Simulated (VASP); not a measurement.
# CsH (Fm-3m) in VASP: notebook

The runs below take CsH through band structure, with LDA, r2SCAN, TB-mBJ.

All numbers are computed with VASP 6.6.1; they aren't measurements. Logs are shortened: lines on timing, memory, paths and dates and some standing lists are left out, and cuts for length are marked.

### 1 The structure

The structure is cubic, space group Fm-3m (No. 225). Conventional cell: a = 6.376 Å, b = 6.376 Å, c = 6.376 Å, α = 90.00°, β = 90.00°, γ = 90.00°. Cs (site symmetry m-3m) has 6 H at 3.19 Å as nearest neighbours. Around H (site symmetry m-3m) lie 6 Cs at 3.19 Å.

### 2 Band structure, LDA

INCAR reads:

```
SYSTEM = CsH
PREC     = Accurate       ! precision mode
ENCUT    = 520            ! plane-wave cutoff, eV
EDIFF    = 1E-6           ! SCF threshold, eV
ISMEAR   = 0              ! smearing method
SIGMA    = 0.02           ! smearing width, eV
LREAL    = .FALSE.        ! projectors in reciprocal space
LASPH    = .TRUE.         ! aspherical terms in the spheres
NELM     = 60             ! most SCF steps
ALGO     = Fast           ! electronic algorithm
ISIF     = 2              ! what is computed and relaxed
LWAVE    = .FALSE.        ! write WAVECAR
LCHARG   = .FALSE.        ! write CHGCAR
GGA      = CA             ! functional
```

KPOINTS reads:

```
Automatic mesh
0
G
  8 8 8
  0 0 0
```

POSCAR reads:

```
CsH
1.0
    0.0000000000      3.1880000000      3.1880000000
    3.1880000000      0.0000000000      3.1880000000
    3.1880000000      3.1880000000      0.0000000000
Cs H
1 1
Direct
    0.0000000000      0.0000000000      0.0000000000
    0.5000000000      0.5000000000      0.5000000000
```

KPOINTS_OPT reads:

```
path GXWKGLUWLK,UX
15
line-mode
reciprocal
 0.0000000000  0.0000000000  0.0000000000  G
 0.5000000000  0.0000000000  0.5000000000  X

 0.5000000000  0.0000000000  0.5000000000  X
 0.5000000000  0.2500000000  0.7500000000  W

 0.5000000000  0.2500000000  0.7500000000  W
 0.3750000000  0.3750000000  0.7500000000  K

 0.3750000000  0.3750000000  0.7500000000  K
 0.0000000000  0.0000000000  0.0000000000  G

 0.0000000000  0.0000000000  0.0000000000  G
 0.5000000000  0.5000000000  0.5000000000  L

 0.5000000000  0.5000000000  0.5000000000  L
 0.6250000000  0.2500000000  0.6250000000  U

 0.6250000000  0.2500000000  0.6250000000  U
 0.5000000000  0.2500000000  0.7500000000  W

 0.5000000000  0.2500000000  0.7500000000  W
 0.5000000000  0.5000000000  0.5000000000  L

 0.5000000000  0.5000000000  0.5000000000  L
 0.3750000000  0.3750000000  0.7500000000  K

 0.6250000000  0.2500000000  0.6250000000  U
 0.5000000000  0.0000000000  0.5000000000  X
```

Potentials or basis: VASP PAW LDA potentials, release 64 (Cs_sv, H).

Launch:

```sh
$ cat potpaw_LDA.64/Cs_sv/POTCAR potpaw_LDA.64/H/POTCAR > POTCAR
$ mpirun -np 1 vasp_std > vasp.out
```

OUTCAR:

```text
SYSTEM = CsH
   PREC = Accurate
   ENCUT = 520
   EDIFF = 1E-6
   ISMEAR = 0
   LREAL = .FALSE.
   LASPH = .TRUE.
   NELM = 60
   ISIF = 2
   GGA = CA

 ion  position               nearest neighbor table
   1  0.000  0.000  0.000-
   2  0.500  0.500  0.500-

  LATTYP: Found a face centered cubic cell.
 ALAT       =     6.3760000000

  Lattice vectors:

 A1 = (   0.0000000000,   3.1880000000,   3.1880000000)
 A2 = (   3.1880000000,   0.0000000000,   3.1880000000)
 A3 = (   3.1880000000,   3.1880000000,   0.0000000000)

Analysis of symmetry for initial positions (statically):
=====================================================================
 Subroutine PRICEL returns:
 Original cell was already a primitive cell.

 Routine SETGRP: Setting up the symmetry group for a
 face centered cubic supercell.

 Subroutine GETGRP returns: Found 48 space group operations
 (whereof 48 operations were pure point group operations)
 out of a pool of 48 trial point group operations.

The static configuration has the point symmetry O_h .

Analysis of symmetry for dynamics (positions and initial velocities):
=====================================================================
 Subroutine PRICEL returns:
 Original cell was already a primitive cell.

 Routine SETGRP: Setting up the symmetry group for a
 face centered cubic supercell.

 Subroutine GETGRP returns: Found 48 space group operations
 (whereof 48 operations were pure point group operations)
 out of a pool of 48 trial point group operations.

The dynamic configuration has the point symmetry O_h .

 Subroutine INISYM returns: Found 48 space group operations
 (whereof 48 operations are pure point group operations),
 and found     1 'primitive' translations

----------------------------------------------------------------------------------------

                                     Primitive cell

  volume of cell :      64.8015

  direct lattice vectors                    reciprocal lattice vectors
     0.000000000  3.188000000  3.188000000    -0.156838143  0.156838143  0.156838143
     3.188000000  0.000000000  3.188000000     0.156838143 -0.156838143  0.156838143
     3.188000000  3.188000000  0.000000000     0.156838143  0.156838143 -0.156838143

  length of vectors
     4.508512837  4.508512837  4.508512837     0.271651632  0.271651632  0.271651632

  position of ions in fractional coordinates (direct lattice)
     0.000000000  0.000000000  0.000000000
     0.500000000  0.500000000  0.500000000

  ion indices of the primitive-cell ions
   primitive index   ion index
                 1           1
                 2           2

----------------------------------------------------------------------------------------

 KPOINTS: Automatic mesh

Automatic generation of k-mesh.
 Grid dimensions read from file:
 generate k-points for:    8    8    8

 Generating k-lattice:

  Cartesian coordinates                     Fractional coordinates (reciprocal lattice)
    -0.019604768  0.019604768  0.019604768     0.125000000  0.000000000  0.000000000
     0.019604768 -0.019604768  0.019604768     0.000000000  0.125000000  0.000000000
     0.019604768  0.019604768 -0.019604768     0.000000000  0.000000000  0.125000000

  Length of vectors
     0.033956454  0.033956454  0.033956454

  Shift w.r.t. Gamma in fractional coordinates (k-lattice)
     0.000000000  0.000000000  0.000000000

 Subroutine IBZKPT returns following result:
 ===========================================

 Found     29 irreducible k-points:

 Following reciprocal coordinates:
            Coordinates               Weight
  0.000000  0.000000  0.000000      1.000000
  0.125000  0.000000  0.000000      8.000000
  0.250000  0.000000  0.000000      8.000000
  0.375000  0.000000  0.000000      8.000000
  0.500000  0.000000  0.000000      4.000000
  0.125000  0.125000  0.000000      6.000000
[... 16 lines left out ...]
  0.500000  0.250000  0.125000     48.000000
 -0.375000  0.250000  0.125000     24.000000
 [... further k-points ...]
[... 46 lines left out ...]
 cond. band min:       1.9687295493   @ k =   0.5000   0.0000   0.0000
 fundamental gap:      1.9346575438
 Fermi energy:         0.1855546994

 k-point     1 :       0.0000    0.0000    0.0000
  band No.  band energies     occupation
      1     -21.4168      2.00000
      2      -7.8641      2.00000
      3      -7.8641      2.00000
      4      -7.8641      2.00000
      5      -1.8377      2.00000
      6       5.0139      0.00000
      7       5.0139      0.00000
      8       5.0139      0.00000
      9       5.6946      0.00000

 k-point     2 :       0.1250    0.0000    0.0000
  band No.  band energies     occupation
      1     -21.4052      2.00000
      2      -8.0119      2.00000
      3      -7.8787      2.00000
      4      -7.8787      2.00000
      5      -1.5853      2.00000
      6       4.4950      0.00000
      7       5.1299      0.00000
      8       5.1299      0.00000
      9       5.5168      0.00000

 k-point     3 :       0.2500    0.0000    0.0000
  band No.  band energies     occupation
      1     -21.3771      2.00000
      2      -8.3360      2.00000
      3      -7.9134      2.00000
      4      -7.9134      2.00000
      5      -0.9782      2.00000
      6       3.3894      0.00000
      7       5.0616      0.00000
      8       5.0616      0.00000
      9       5.6856      0.00000

 k-point     4 :       0.3750    0.0000    0.0000
  band No.  band energies     occupation
      1     -21.3486      2.00000
      2      -8.6251      2.00000
      3      -7.9473      2.00000
      4      -7.9473      2.00000
      5      -0.3117      2.00000
      6       2.4149      0.00000
      7       4.7237      0.00000
      8       4.7237      0.00000
      9       6.3673      0.00000
[... 205 lines left out ...]
 k-point    22 :       0.3750    0.2500    0.1250
  band No.  band energies     occupation
      1     -21.3562      2.00000
      2      -8.3987      2.00000
      3      -8.0678      2.00000
      4      -7.9627      2.00000
      5      -0.7878      2.00000
      6       3.5866      0.00000
      7       3.7534      0.00000
      8       5.5555      0.00000
      9       6.0071      0.00000

 k-point    23 :       0.5000    0.2500    0.1250
  band No.  band energies     occupation
      1     -21.3333      2.00000
      2      -8.5454      2.00000
      3      -8.1563      2.00000
      4      -8.0084      2.00000
      5      -0.4942      2.00000
      6       3.0033      0.00000
      7       4.0045      0.00000
      8       5.3130      0.00000
      9       6.6866      0.00000

 k-point    24 :      -0.3750    0.2500    0.1250
  band No.  band energies     occupation
      1     -21.3238      2.00000
      2      -8.6064      2.00000
      3      -8.1834      2.00000
      4      -8.0339      2.00000
      5      -0.3786      2.00000
      6       2.7655      0.00000
      7       4.2714      0.00000
      8       5.2055      0.00000
      9       7.2979      0.00000

 [... further k-points ...]

------------------------ aborting loop because EDIFF is reached ----------------------------------------

  FORCE on cell =-STRESS in cart. coord.  units (eV):
  Direction    XX          YY          ZZ          XY          YZ          ZX
  --------------------------------------------------------------------------------------
  -------------------------------------------------------------------------------------
  Total       -0.4961633     -0.4961633     -0.4961633     -0.0000000      0.0000000      0.0000000
  in kB      -12.2673361    -12.2673361    -12.2673361     -0.0000000      0.0000000      0.0000000
  external PRESSURE =     -12.2673361 kB  Pullay stress =       0.0000000 kB

 VOLUME and BASIS-vectors are now :
 -----------------------------------------------------------------------------
  energy-cutoff  :      520.00
  volume of cell :       64.80
      direct lattice vectors                 reciprocal lattice vectors
     0.000000000  3.188000000  3.188000000    -0.156838143  0.156838143  0.156838143
     3.188000000  0.000000000  3.188000000     0.156838143 -0.156838143  0.156838143
     3.188000000  3.188000000  0.000000000     0.156838143  0.156838143 -0.156838143

 POSITION                                       TOTAL-FORCE (eV/Angst)
 -----------------------------------------------------------------------------------
      0.00000      0.00000      0.00000        -0.000000      0.000000      0.000000
      3.18800      3.18800      3.18800         0.000000      0.000000     -0.000000
 -----------------------------------------------------------------------------------
    total drift:                               -0.000000      0.000000      0.000000

  FREE ENERGIE OF THE ION-ELECTRON SYSTEM (eV)
  ---------------------------------------------------
  free  energy   TOTEN  =        -4.8917666692 eV

  energy  without entropy=       -4.8917666692  energy(sigma->0) =       -4.89176667
```

Wall time 72 s (1 thread of Intel Xeon Platinum 8175M at 2.50GHz (Skylake/Cascade Lake), shared host); peak memory 0.18 GiB.

Results:

```yaml
Free_energy: -4.8918 eV
Pressure: -1.2 GPa
Band_gap_on_the_k_mesh: 1.93 eV, direct
Band_gap_along_the_path: 1.94 eV, direct
```

Levels at the corners of the path, in eV from the valence-band top:
| point | band 3 | band 4 | band 5 | band 6 | band 7 | band 8 |
| --- | --- | --- | --- | --- | --- | --- |
| Γ | -7.90 | -7.90 | -1.87 | 4.98 | 4.98 | 4.98 |
| X | -8.18 | -8.18 | -1.22 | 2.85 | 5.31 | 7.86 |
| X | -8.18 | -8.18 | -1.22 | 2.85 | 5.31 | 7.86 |
| W | -8.42 | -8.23 | -0.77 | 3.90 | 3.90 | 4.98 |
| W | -8.42 | -8.23 | -0.77 | 3.90 | 3.90 | 4.98 |
| K | -8.39 | -8.12 | -0.81 | 3.15 | 4.55 | 6.08 |
| K | -8.39 | -8.12 | -0.81 | 3.15 | 4.55 | 6.08 |
| Γ | -7.90 | -7.90 | -1.87 | 4.98 | 4.98 | 4.98 |
| Γ | -7.90 | -7.90 | -1.87 | 4.98 | 4.98 | 4.98 |
| L | -7.99 | -7.99 | 0.00 | 1.94 | 4.55 | 4.55 |
| L | -7.99 | -7.99 | 0.00 | 1.94 | 4.55 | 4.55 |
| U | -8.39 | -8.12 | -0.81 | 3.15 | 4.55 | 6.08 |
| U | -8.39 | -8.12 | -0.81 | 3.15 | 4.55 | 6.08 |
| W | -8.42 | -8.23 | -0.77 | 3.90 | 3.90 | 4.98 |
| W | -8.42 | -8.23 | -0.77 | 3.90 | 3.90 | 4.98 |
| L | -7.99 | -7.99 | 0.00 | 1.94 | 4.55 | 4.55 |
| L | -7.99 | -7.99 | 0.00 | 1.94 | 4.55 | 4.55 |
| K | -8.39 | -8.12 | -0.81 | 3.15 | 4.55 | 6.08 |
| U | -8.39 | -8.12 | -0.81 | 3.15 | 4.55 | 6.08 |
| X | -8.18 | -8.18 | -1.22 | 2.85 | 5.31 | 7.88 |

Caveat: spin-orbit coupling is left out, which moves the levels of the heavy elements.

### 3 Band structure, r2SCAN

INCAR: that of step 2 with these lines changed.

```diff
@@ -9,3 +9,3 @@
 NELM     = 60             ! most SCF steps
-ALGO     = Fast           ! electronic algorithm
+ALGO     = Normal         ! electronic algorithm
 ISIF     = 2              ! what is computed and relaxed
@@ -13,2 +13,3 @@
 LCHARG   = .FALSE.        ! write CHGCAR
-GGA      = CA             ! functional
+METAGGA  = R2SCAN         ! meta-GGA
+LMIXTAU  = .TRUE.
```

KPOINTS is that of step 2.

POSCAR is that of step 2.

KPOINTS_OPT is that of step 2.

Potentials or basis: VASP PAW PBE potentials, release 64 (Cs_sv, H).

Launch:

```sh
$ cat potpaw_PBE.64/Cs_sv/POTCAR potpaw_PBE.64/H/POTCAR > POTCAR
$ mpirun -np 1 vasp_std > vasp.out
```

Run time: 5.1 min. Hardware: 1 thread of Intel Xeon Platinum 8175M at 2.50GHz (Skylake/Cascade Lake), shared host; peak memory 0.22 GiB.

It converged, with:

```yaml
Free_energy: -28.9888 eV
Pressure: 0.0 GPa
Band_gap_on_the_k_mesh: 2.66 eV, direct
Band_gap_along_the_path: 2.66 eV, direct
```

Levels at the corners of the path, in eV from the valence-band top:
```
point  band 2  band 3  band 4  band 5  band 6  band 7  band 8  band 9
    Γ   -8.16   -8.16   -8.16   -1.65    5.69    5.69    5.69    6.34
    X   -8.87   -8.43   -8.43   -1.15    3.50    6.08    8.64    9.00
    X   -8.87   -8.43   -8.43   -1.15    3.50    6.08    8.65    8.99
    W   -8.66   -8.66   -8.47   -0.73    4.57    4.57    5.80    8.97
    W   -8.66   -8.66   -8.47   -0.73    4.57    4.57    5.80    8.98
    K   -8.75   -8.63   -8.37   -0.76    3.82    5.25    6.84    7.41
    K   -8.75   -8.63   -8.37   -0.76    3.82    5.25    6.84    7.41
    Γ   -8.16   -8.16   -8.16   -1.65    5.69    5.69    5.69    6.34
    Γ   -8.16   -8.16   -8.16   -1.65    5.69    5.69    5.69    6.34
    L   -9.00   -8.25   -8.25    0.00    2.66    5.25    5.25    7.79
    L   -9.00   -8.25   -8.25    0.00    2.66    5.25    5.25    7.79
    U   -8.75   -8.63   -8.37   -0.76    3.82    5.25    6.84    7.41
    U   -8.75   -8.63   -8.37   -0.76    3.82    5.25    6.84    7.41
    W   -8.66   -8.66   -8.47   -0.73    4.57    4.57    5.80    8.97
    W   -8.66   -8.66   -8.47   -0.73    4.57    4.57    5.80    8.96
    L   -9.00   -8.25   -8.25    0.00    2.66    5.25    5.25    7.79
    L   -9.00   -8.25   -8.25    0.00    2.66    5.25    5.25    7.79
    K   -8.75   -8.63   -8.37   -0.76    3.82    5.25    6.84    7.41
    U   -8.75   -8.63   -8.37   -0.76    3.82    5.25    6.84    7.41
    X   -8.87   -8.43   -8.43   -1.15    3.50    6.08    8.64    9.00
```

Caveat: the PAW data sets were made with another functional, which shifts forces and pressure a little; spin-orbit coupling is left out, which moves the levels of the heavy elements. r2SCAN opens gaps a little over a GGA but as a rule still falls short of measured ones.

### 4 Band structure, TB-mBJ

POSCAR is that of step 3.

INCAR.step1 reads:

```
SYSTEM = CsH
PREC     = Accurate       ! precision mode
ENCUT    = 520            ! plane-wave cutoff, eV
EDIFF    = 1E-5           ! SCF threshold, eV
ISMEAR   = 0              ! smearing method
SIGMA    = 0.02           ! smearing width, eV
LREAL    = .FALSE.        ! projectors in reciprocal space
LASPH    = .TRUE.         ! aspherical terms in the spheres
NELM     = 60             ! most SCF steps
ALGO     = Normal         ! electronic algorithm
ISIF     = 2              ! what is computed and relaxed
LWAVE    = .TRUE.         ! write WAVECAR
LCHARG   = .FALSE.        ! write CHGCAR
GGA      = PE             ! functional
```

INCAR.step2 reads:

```
SYSTEM = CsH
PREC     = Accurate       ! precision mode
ENCUT    = 520            ! plane-wave cutoff, eV
EDIFF    = 1E-6           ! SCF threshold, eV
ISMEAR   = 0              ! smearing method
SIGMA    = 0.02           ! smearing width, eV
LREAL    = .FALSE.        ! projectors in reciprocal space
LASPH    = .TRUE.         ! aspherical terms in the spheres
NELM     = 60             ! most SCF steps
ALGO     = Normal         ! electronic algorithm
ISIF     = 2              ! what is computed and relaxed
LWAVE    = .FALSE.        ! write WAVECAR
LCHARG   = .FALSE.        ! write CHGCAR
METAGGA  = MBJ            ! meta-GGA
ISTART   = 1
```

KPOINTS is that of step 3.

KPOINTS_OPT is that of step 3.

Launch:

```sh
$ cat potpaw_PBE.64/Cs_sv/POTCAR potpaw_PBE.64/H/POTCAR > POTCAR
$ cp INCAR.step1 INCAR
$ mpirun -np 1 vasp_std > vasp.out
$ cp INCAR.step2 INCAR
$ mpirun -np 1 vasp_std > vasp.out
```

Run time: 3.6 min. Hardware: 1 thread of Intel Xeon Platinum 8175M at 2.50GHz (Skylake/Cascade Lake), shared host; peak memory 0.23 GiB.

It converged, with:

```
Band gap on the k mesh  : 4.42 eV, direct
Band gap along the path : 4.42 eV, direct
```

Levels at the corners of the path, in eV from the valence-band top:
| point | band 2 | band 3 | band 4 | band 5 | band 6 | band 7 | band 8 | band 9 |
| --- | --- | --- | --- | --- | --- | --- | --- | --- |
| Γ | -7.64 | -7.64 | -7.64 | -1.02 | 6.66 | 6.66 | 6.66 | 7.60 |
| X | -8.16 | -7.85 | -7.85 | -0.88 | 5.12 | 8.01 | 8.78 | 9.09 |
| X | -8.16 | -7.85 | -7.85 | -0.88 | 5.12 | 8.01 | 8.78 | 9.07 |
| W | -8.01 | -8.01 | -7.88 | -0.57 | 6.14 | 6.14 | 6.67 | 8.97 |
| W | -8.01 | -8.01 | -7.88 | -0.57 | 6.14 | 6.14 | 6.67 | 9.05 |
| K | -8.07 | -8.00 | -7.80 | -0.59 | 5.40 | 6.88 | 7.40 | 8.17 |
| K | -8.07 | -8.00 | -7.80 | -0.59 | 5.40 | 6.88 | 7.40 | 8.17 |
| Γ | -7.64 | -7.64 | -7.64 | -1.02 | 6.66 | 6.66 | 6.66 | 7.60 |
| Γ | -7.64 | -7.64 | -7.64 | -1.02 | 6.66 | 6.66 | 6.66 | 7.60 |
| L | -8.27 | -7.71 | -7.71 | 0.00 | 4.42 | 6.02 | 6.02 | 9.09 |
| L | -8.27 | -7.71 | -7.71 | 0.00 | 4.42 | 6.02 | 6.02 | 9.09 |
| U | -8.07 | -8.00 | -7.80 | -0.59 | 5.40 | 6.88 | 7.40 | 8.17 |
| U | -8.07 | -8.00 | -7.80 | -0.59 | 5.40 | 6.88 | 7.40 | 8.17 |
| W | -8.01 | -8.01 | -7.88 | -0.57 | 6.14 | 6.14 | 6.67 | 8.95 |
| W | -8.01 | -8.01 | -7.88 | -0.57 | 6.14 | 6.14 | 6.67 | 8.95 |
| L | -8.27 | -7.71 | -7.71 | 0.00 | 4.42 | 6.02 | 6.02 | 9.09 |
| L | -8.27 | -7.71 | -7.71 | 0.00 | 4.42 | 6.02 | 6.02 | 9.09 |
| K | -8.07 | -8.00 | -7.80 | -0.59 | 5.40 | 6.88 | 7.40 | 8.17 |
| U | -8.07 | -8.00 | -7.80 | -0.59 | 5.40 | 6.88 | 7.40 | 8.17 |
| X | -8.16 | -7.85 | -7.85 | -0.88 | 5.12 | 8.01 | 8.78 | 9.08 |

Caveat: the PAW data sets were made with another functional, which shifts forces and pressure a little; spin-orbit coupling is left out, which moves the levels of the heavy elements.

### 5 For comparison

An earlier run on the cell as given: functional PBEsol; potentials or basis VASP PAW PBE potentials, release 64 (Cs_sv, H); cutoff 520 eV; k mesh 7 × 7 × 7; occupations fermi-dirac, width 0.05 eV; no spin polarisation.

- Pressure: -0.5 GPa
- Band gap on the k mesh: 2.39 eV, direct

### 6 Summary

| task | level | potentials or basis | k mesh | smearing | ladder | gap on the mesh (eV) | pressure (GPa) |
| --- | --- | --- | --- | --- | --- | --- | --- |
| band structure | LDA | VASP PAW LDA potentials, release 64 (Cs_sv, H) | 8 × 8 × 8 | gaussian 0.02 eV | gaps | 1.93 | -1.2 |
| band structure | r2SCAN | VASP PAW PBE potentials, release 64 (Cs_sv, H) | 8 × 8 × 8 | gaussian 0.02 eV | gaps | 2.66 | 0.0 |
| band structure | TB-mBJ | VASP PAW PBE potentials, release 64 (Cs_sv, H) | 8 × 8 × 8 | gaussian 0.02 eV | gaps | 4.42 | - |
| single point | PBEsol | VASP PAW PBE potentials, release 64 (Cs_sv, H) | 7 × 7 × 7 | fermi-dirac 0.05 eV | free | 2.39 | -0.5 |

Alike in all rows: no spin polarisation; cell as given; cutoff (eV) 520.

Caveats: spin-orbit coupling is left out, which moves the levels of the heavy elements; the PAW data sets were made with another functional, which shifts forces and pressure a little (some runs); an odd mesh through Γ misses points on the zone boundary, where band edges often lie (some runs).

Total energies depend on the potentials used, so only differences within one code and one set of settings carry meaning.
